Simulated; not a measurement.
# TiS: a prediction, then the measurements

The calculation used DFT PBE, scalar-relativistic, plane waves, PAW.

Plane waves to 420 eV, a k mesh through Γ of 18×18×8 on the computed 4-atom cell and Gaussian smearing (0.10 eV); no spin polarisation.

Relaxed structure:

```
Ti S
1.0
     3.25907    0.00000    0.00000
    -1.62954    2.82244    0.00000
     0.00000    0.00000    6.46440
Ti S
2 2
Direct
  0.00000 0.00000 0.00000
  0.00000 0.00000 0.50000
  0.33333 0.66667 0.25000
  0.66667 0.33333 0.75000
```

| Quantity | Value |
| --- | --- |
| Space group | P6_3/mmc (No. 194) |
| Volume per atom | 100.3 bohr³ |
| Formation energy from the elements' standard states (uncorrected) | -1.442 eV/atom |
| Kohn–Sham band gap | none (metal) |
| Density of states at the Fermi level | 3.4 states/eV per cell |
| Orbital (Löwdin) character within 0.5 eV of the Fermi level | Ti 3d 89 %, unprojected 5 % |
| Bader charge by site (e) | Ti (2 in the cell) 1.38, S (2 in the cell) -1.38 |

A magnetic start lost its moments in a first run, so spin was left out; other magnetic orders weren't tried.

**Against measurements.**

A measured lattice constant a of TiS is 3.299 Å (a printed reference work (textbook)); the calculated 3.259 Å falls short of it by 1.2 %. A measured lattice constant c of TiS is 6.38 Å (a printed reference work (textbook)); the calculated 6.464 Å exceeds it by 1.3 %. The calculation is for 0 K without zero-point motion.

Another cell of TiS relaxed alike, in P-6m2, lies 49 meV/atom lower, so this cell isn't the stable form at this level.

It was relaxed from a Materials Project cell. Löwdin shares on free-atom orbitals overweight diffuse shells.

Wall time of the runs, where recorded: PBE single point (2 runs, 4 atoms), 9.1 to 95 s each; PBE cell relaxation (2 runs, 2 to 4 atoms), 58 to 92 s each. They ran on one thread of Intel Xeon at 2.7 GHz. Launch command: `dft run input.yaml --threads 1 --pin off --max-ram 2560MiB --backend cpu --events-out ev --progress --plain --runs-dir out`. Each time covers all that its run computed. The hosts were shared, so the times are rough. The program was a development build.
